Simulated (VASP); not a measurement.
A run of VASP 6.6.1 is set up as follows.

Contents of INCAR:

```
ALGO = Fast
EDIFF = 1E-6
EDIFFG = -0.01
ENCUT = 630
GGA = PE
IBRION = 2
ISIF = 3
ISMEAR = -1
LASPH = True
LCHARG = False
LREAL = False
LWAVE = False
NELM = 60
NSW = 60
PREC = Accurate
SIGMA = 0.05
```

KPOINTS

```
k-points
0
Gamma
  7 7 5
```

File POSCAR:

```
ZrO2
1.0
    3.5961000000      0.0000000000      0.0000000000
    0.0000000000      3.5961000000      0.0000000000
    0.0000000000      0.0000000000      5.1770000000
Zr O
2 4
Direct
    0.5000000000      0.5000000000      0.5000000000
    0.0000000000      0.0000000000      0.0000000000
    0.5000000000      0.0000000000      0.7970000000
    0.5000000000      0.0000000000      0.2970000000
    0.0000000000      0.5000000000      0.7030000000
    0.0000000000      0.5000000000      0.2030000000
```

Potentials or basis: VASP PAW PBE potentials, release 64 (Zr_sv_GW, O_GW).

Command:

```console
$ cat potpaw_PBE.64/Zr_sv_GW/POTCAR potpaw_PBE.64/O_GW/POTCAR > POTCAR
$ mpirun -np 1 vasp_std > vasp.out
```

**Question.** Predict the space group after relaxing (to 0.05 Å).

**Answer.** P4_2/nmc (No. 137).

**Question.** What does it give for the relaxed cell?

**Answer.** a = 3.618 Å, b = 3.618 Å, c = 5.274 Å, α = 90.00°, β = 90.00°, γ = 90.00°.

Stress tensor (GPa, compression positive):
```
 0.06  0.00  0.00
 0.00  0.06  0.00
 0.00  0.00 -0.02
```

 Zero-point motion and thermal expansion aren't in these numbers.

Run time: the PBE cell relaxation behind this (6 atoms in its input) took 9.4 min of wall time on one MPI rank of Intel Xeon 6975P-C (Granite Rapids). The host was shared with other jobs, which can slow a run.
